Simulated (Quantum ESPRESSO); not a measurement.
# BaH2 (P6_3/mmc) in Quantum ESPRESSO: a series of runs, part 4 of 4

Quantum ESPRESSO 7.5. Earlier steps stand in the parts before.

## (6) Dielectric tensor, LDA

The input, pw.in:

```
&CONTROL
  calculation = 'scf'
  prefix = 'pwscf'
  outdir = './tmp'
  pseudo_dir = './pseudo'
  tprnfor = .true.
  tstress = .true.
  disk_io = 'low'
/
&SYSTEM
  ibrav = 0
  celldm(1) = 8
  nat = 6
  ntyp = 2
  ecutwfc = 45
  ecutrho = 360
  nbnd = 19
  occupations = 'smearing'
  smearing = 'fd'
  degauss = 0.00367493
/
&ELECTRONS
  conv_thr = 1.2d-09
  electron_maxstep = 120
  mixing_beta = 0.5
/
ATOMIC_SPECIES
Ba   137.3270 ba_lda_v1.uspp.F.UPF
H      1.0080 h_lda_v1.4.uspp.F.UPF
CELL_PARAMETERS alat
  1.0540006637582   0.0000000000000   0.0000000000000
 -0.5270003318909   0.9127913504405   0.0000000000000
  0.0000000000000   0.0000000000000   1.4303555749470
ATOMIC_POSITIONS crystal
Ba     0.3333333333    0.6666666667    0.2500000000
Ba     0.6666666667    0.3333333333    0.7500000000
H      0.0000000000    0.0000000000    0.0000000000
H      0.0000000000    0.0000000000    0.5000000000
H      0.6666666667    0.3333333333    0.2500000000
H      0.3333333333    0.6666666667    0.7500000000
K_POINTS automatic
6 6 4 0 0 0
```

The input, scf2.in:

```
&CONTROL
  calculation = 'scf'
  prefix = 'pwscf'
  outdir = './tmp'
  pseudo_dir = './pseudo'
  tprnfor = .true.
  tstress = .true.
  disk_io = 'low'
/
&SYSTEM
  ibrav = 0
  celldm(1) = 8
  nat = 6
  ntyp = 2
  ecutwfc = 45
  ecutrho = 360
  nbnd = 19
  occupations = 'fixed'
/
&ELECTRONS
  conv_thr = 1d-13
  electron_maxstep = 120
  mixing_beta = 0.5
  startingpot = 'file'
  startingwfc = 'file'
/
ATOMIC_SPECIES
Ba   137.3270 ba_lda_v1.uspp.F.UPF
H      1.0080 h_lda_v1.4.uspp.F.UPF
CELL_PARAMETERS alat
  1.0540006637582   0.0000000000000   0.0000000000000
 -0.5270003318909   0.9127913504405   0.0000000000000
  0.0000000000000   0.0000000000000   1.4303555749470
ATOMIC_POSITIONS crystal
Ba     0.3333333333    0.6666666667    0.2500000000
Ba     0.6666666667    0.3333333333    0.7500000000
H      0.0000000000    0.0000000000    0.0000000000
H      0.0000000000    0.0000000000    0.5000000000
H      0.6666666667    0.3333333333    0.2500000000
H      0.3333333333    0.6666666667    0.7500000000
K_POINTS automatic
6 6 4 0 0 0
```

The input, ph.in:

```
dielectric of BaH2
&INPUTPH
  prefix = 'pwscf'
  outdir = './tmp'
  tr2_ph = 1d-18
  fildyn = 'dyn'
  niter_ph = 90
  alpha_mix(1) = 0.7
  epsil = .true.
  trans = .false.
  zeu = .true.
/
0.0000000000 0.0000000000 0.0000000000
```

Potentials or basis: GBRV 1.5 LDA.

The run is started by

```
$ OMP_NUM_THREADS=1 pw.x -in pw.in > pw.out
$ OMP_NUM_THREADS=1 pw.x -in scf2.in > scf2.out
$ OMP_NUM_THREADS=1 ph.x -in ph.in > ph.out
```

pw.out:

```text
This program is part of the open-source Quantum ESPRESSO suite
     for quantum simulation of materials; please cite
[... 9 lines left out ...]
     --------------------
     sticks:   dense  smooth     PW     G-vecs:    dense   smooth      PW
     Sum        1765     877    253                81261    28753    4563

     Using Slab Decomposition

     bravais-lattice index     =            0
     lattice parameter (alat)  =       8.0000  a.u.
     unit-cell volume          =     704.5736 (a.u.)^3
     number of atoms/cell      =            6
     number of atomic types    =            2
     number of electrons       =        24.00
     number of Kohn-Sham states=           19
     kinetic-energy cutoff     =      45.0000  Ry
     charge density cutoff     =     360.0000  Ry
     scf convergence threshold =      1.2E-09
     mixing beta               =       0.5000
     number of iterations used =            8  plain     mixing
[... 280 lines left out ...]
    10.8897  10.8897  13.5869

     the Fermi energy is     6.7813 ev

!    total energy              =    -145.52494400 Ry
     estimated scf accuracy    <          9.7E-10 Ry
     smearing contrib. (-TS)   =      -0.00000000 Ry
     internal energy E=F+TS    =    -145.52494400 Ry

     The total energy is F=E-TS. E is the sum of the following terms:
     one-electron contribution =      -9.73118482 Ry
     hartree contribution      =      12.85543942 Ry
     xc contribution           =     -58.12067434 Ry
     ewald contribution        =     -90.52852426 Ry

     convergence has been achieved in   7 iterations

     negative rho (up, down):  1.814E-01 0.000E+00

     Forces acting on atoms (cartesian axes, Ry/au):

     atom    1 type  1   force =    -0.00000000   -0.00000000   -0.00000000
     atom    2 type  1   force =    -0.00000000   -0.00000000    0.00000000
     atom    3 type  2   force =     0.00000000    0.00000000    0.00000000
     atom    4 type  2   force =     0.00000000   -0.00000000    0.00000000
     atom    5 type  2   force =    -0.00000000   -0.00000000   -0.00000000
     atom    6 type  2   force =     0.00000000    0.00000000    0.00000000

     Total force =     0.000000     Total SCF correction =     0.000000

     Computing stress (Cartesian axis) and pressure

     negative rho (up, down):  1.814E-01 0.000E+00
          total   stress  (Ry/bohr**3)                   (kbar)     P=      -32.82
  -0.00022373  -0.00000000   0.00000000          -32.91       -0.00        0.00
  -0.00000000  -0.00022373  -0.00000000           -0.00      -32.91       -0.00
   0.00000000  -0.00000000  -0.00022189            0.00       -0.00      -32.64

=------------------------------------------------------------------------------=
   JOB DONE.
=------------------------------------------------------------------------------=
```

scf2.out:

```text
This program is part of the open-source Quantum ESPRESSO suite
     for quantum simulation of materials; please cite
[... 9 lines left out ...]
     --------------------
     sticks:   dense  smooth     PW     G-vecs:    dense   smooth      PW
     Sum        1765     877    253                81261    28753    4563
[... 304 lines left out ...]
  -0.00022370  -0.00000000   0.00000000          -32.91       -0.00        0.00
  -0.00000000  -0.00022370   0.00000000           -0.00      -32.91        0.00
   0.00000000   0.00000000  -0.00022194            0.00        0.00      -32.65

=------------------------------------------------------------------------------=
   JOB DONE.
=------------------------------------------------------------------------------=
```

ph.out:

```text
This program is part of the open-source Quantum ESPRESSO suite
     for quantum simulation of materials; please cite
         "P. Giannozzi et al., J. Phys.:Condens. Matter 21 395502 (2009);
         "P. Giannozzi et al., J. Phys.:Condens. Matter 29 465901 (2017);
         "P. Giannozzi et al., J. Chem. Phys. 152 154105 (2020);
     in publications or presentations arising from this work. More details at

     IMPORTANT: XC functional enforced from input :
[... 240 lines left out ...]
      E*z (       -0.00000       -0.00000       -1.15091 )

     INITIALIZATION:

     DIELECTRIC CONSTANT AND EFFECTIVE CHARGES:

      Additional routines

=------------------------------------------------------------------------------=
   JOB DONE.
=------------------------------------------------------------------------------=
```

Run time: 5.5 min. Hardware: 1 thread of Arm Neoverse V1, shared host; peak memory 0.57 GiB.

Results:

- Free energy: -1979.9677 eV
- Pressure: -3.3 GPa
- Band gap on the k mesh: 1.42 eV, indirect (least direct gap 2.52 eV)
- Electronic dielectric tensor (diagonal): 5.57, 5.57, 4.95
- Born charges (mean of the diagonal): Ba +2.28; H -1.16, -1.13 e

Electronic dielectric tensor:
```
5.57 0.00 0.00
0.00 5.57 0.00
0.00 0.00 4.95
```

Born effective charge tensors (e):
atom 1, Ba
```
2.39 0.00 0.00
0.00 2.39 0.00
0.00 0.00 2.06
```
atom 2, Ba
```
2.39 0.00 0.00
0.00 2.39 0.00
0.00 0.00 2.06
```
atom 3, H
```
-1.28  0.00  0.00
 0.00 -1.28  0.00
 0.00  0.00 -0.91
```
atom 4, H
```
-1.28  0.00  0.00
 0.00 -1.28  0.00
 0.00  0.00 -0.91
```
atom 5, H
```
-1.12  0.00  0.00
 0.00 -1.12  0.00
 0.00  0.00 -1.15
```
atom 6, H
```
-1.12  0.00  0.00
 0.00 -1.12  0.00
 0.00  0.00 -1.15
```

Caveat: the mesh is thin for the dielectric tensor, Born charges and intensities, which usually come out too large; the cell is more than 3 GPa from zero pressure, which shifts response properties; on a mesh that holds Γ this program's dielectric tensor can be off by some percent beyond the error of the mesh; spin-orbit coupling is left out, which moves the levels of the heavy elements.

## (7) The runs side by side

```tsv
level	potentials or basis	k mesh	form of the LDA correlation	mesh quality	gap on the mesh (eV)	pressure (GPa)
AM05	GBRV 1.5 PBE	6 × 6 × 4, shifted	-	not flagged	-	-1.4
LDA	GBRV 1.5 LDA	2 × 2 × 2	PZ81	coarse	2.18	-2.4
LDA	GBRV 1.5 LDA	4 × 4 × 2	PZ81	coarse	1.79	-3.2
LDA	GBRV 1.5 LDA	4 × 4 × 4	PZ81	not flagged	1.80	-3.3
LDA	GBRV 1.5 LDA	6 × 6 × 4	PZ81	not flagged	1.42	-3.3
```

Alike in all rows: task dielectric tensor; no spin polarisation; cell as given; cutoff (eV) 612; smearing fermi-dirac 0.05 eV.

Caveats: some runs use coarse meshes; spin-orbit coupling is left out, which moves the levels of the heavy elements (some runs); the cell is more than 3 GPa from zero pressure, which shifts response properties (some runs); on a mesh that holds Γ this program's dielectric tensor can be off by some percent beyond the error of the mesh (some runs); the potentials were made for another functional, which shifts forces and pressure (some runs).

Total energies depend on the potentials used, so only differences within one code and one set of settings carry meaning.
